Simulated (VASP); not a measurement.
# Find the fault: BP, G0W0 on PBE

BP, F-43m (no. 216), 2 atoms in the cell. PBE, GW; PAW potentials P_GW, B_GW (PBE set).

The run ends normally, but its results are wrong: correction of the gap between the band edges on the mesh 3.412 in place of 0.518 eV; quasiparticle gap at the zone centre 7.077 in place of 4.185 eV.

The input:

INCAR.step1:
```
ALGO     = Normal         # electronic algorithm
EDIFF    = 1E-8           # SCF threshold, eV
ENCUT    = 400            # plane-wave cutoff, eV
GGA      = PE             # functional
ISMEAR   = 0              # smearing method
LASPH    = True           # aspherical terms in the spheres
LCHARG   = False          # write CHGCAR
LREAL    = False          # projectors in reciprocal space
LWAVE    = True           # write WAVECAR
NELM     = 150            # most SCF steps
PREC     = Accurate       # precision mode
SIGMA    = 0.05           # smearing width, eV
```

INCAR.step2, as INCAR.step1 but for:
```
- ALGO = Normal
- NELM = 150
+ ALGO = Exact
+ ISTART = 1
+ NBANDS = 80
+ NELM = 1
```

INCAR.step3, as INCAR.step2 but for:
```
- ALGO = Exact
- EDIFF = 1E-8
- LWAVE = True
- NELM = 1
+ ALGO = EVGW0
+ ENCUTGW = 100
+ LWAVE = False
+ NBANDSGW = 8
+ NELMGW = 1
+ NOMEGA = 96
+ OMEGAMAX = 20
+ PRECFOCK = Normal
```

KPOINTS:
```
k-points
0
Gamma
  4 4 4
```

POSCAR:
```
BP
1.0
    0.0000000000      2.2690000000      2.2690000000
    2.2690000000      0.0000000000      2.2690000000
    2.2690000000      2.2690000000      0.0000000000
P B
1 1
Direct
    0.7500000000      0.7500000000      0.7500000000
    0.0000000000      0.0000000000      0.0000000000
```

Commands (each step's output is kept before the next begins):
```
cat potpaw_PBE.64/P_GW/POTCAR potpaw_PBE.64/B_GW/POTCAR > POTCAR
cp INCAR.step1 INCAR
mpirun -np 4 vasp_std > vasp.out
cp INCAR.step2 INCAR
mpirun -np 4 vasp_std > vasp.out
cp INCAR.step3 INCAR
mpirun -np 4 vasp_std > vasp.out
```

## Answer

Cause: no long-wave limit (WAVEDER missing). LOPTICS writes the orbitals' derivatives to WAVEDER, and the screening at long wavelengths is built from them.

Changes that mend it:
```
(step 2)
+ LOPTICS = True
```

The working inputs serve as the yardstick here. Their own meshes and cutoffs needn't be converged.

Timing: 3 timed runs behind this (inputs of 2 atoms) took 12 s to 38 min of wall time each, on 4 MPI ranks of Intel Xeon Platinum 8259CL (Skylake/Cascade Lake). Of these: PBE relaxation, 38 min. The hosts were shared with other jobs.
